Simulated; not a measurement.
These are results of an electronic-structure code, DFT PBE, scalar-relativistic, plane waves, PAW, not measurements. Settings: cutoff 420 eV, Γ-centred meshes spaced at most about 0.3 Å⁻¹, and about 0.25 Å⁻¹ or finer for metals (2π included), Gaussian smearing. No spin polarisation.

These are static total energies at zero pressure.

Two forms of LaP5 were relaxed alike.

A. Space group R3 (No. 146), trigonal, a = 5.967 Å, c = 14.121 Å. Around La lie 7 P at 3.01–3.22 Å and 6 P at 3.75–3.85 Å; P on a site of symmetry 3 is surrounded by 3 P at 2.25 Å, 1 P at 3.20 Å, 1 La at 3.22 Å, 3 La at 3.75 Å and 3 P at 3.76 Å; P on a site of symmetry 1 is surrounded by 2 P at 2.25 Å and 2 La at 3.01–3.05 Å; P on a second site of symmetry 3 is surrounded by 3 P at 2.25 Å, 1 P at 3.20 Å, 6 P at 3.76–3.82 Å and 3 La at 3.85 Å.

B. Space group Fddd (No. 70), orthorhombic, a = 7.757 Å, b = 10.061 Å, c = 12.404 Å. La has 2 P at 2.98 Å, 4 P at 3.18 Å and 4 P at 3.53 Å; around P on a site of symmetry -1 lie 4 P at 2.22–2.30 Å; P on a site of symmetry 2 has 2 P at 2.30 Å, 1 La at 2.98 Å, 2 La at 3.18 Å and 3 P at 3.18–3.22 Å; P on a site of symmetry 222 has 4 P at 2.22 Å.

Question: Which is lower in energy, and by how much?

Answer: A is lower, by 26 meV/atom. A has space group R3 (No. 146), 24.2 Å³/atom and no gap on its mesh; B has space group Fddd (No. 70), 20.2 Å³/atom and no gap. Counting P atoms around La (those within 1.25 times the shortest such distance or 1.15 times the sum of covalent radii; a plus sign parts nearer from farther groups), A has La 7+6 and B has La 6+4. A holds P–P nets (shortest 2.25 Å); B holds P–P bonds in all directions (shortest 2.22 Å). The lower one is the more open, so pressure narrows the difference. Both come from invented guesses. The lowest form computed isn't among them: it has space group P2_1/m (No. 11), 21.6 Å³/atom, is reached from a cell as deposited in COD and lies 0.32 eV/atom below the best shown.

The k mesh leaves some 4 meV/atom of noise in the energy of each metallic cell. Cells relaxed within their symmetry can be saddle points. Some types were kept out of the candidates beforehand, so the set may lack a known form.
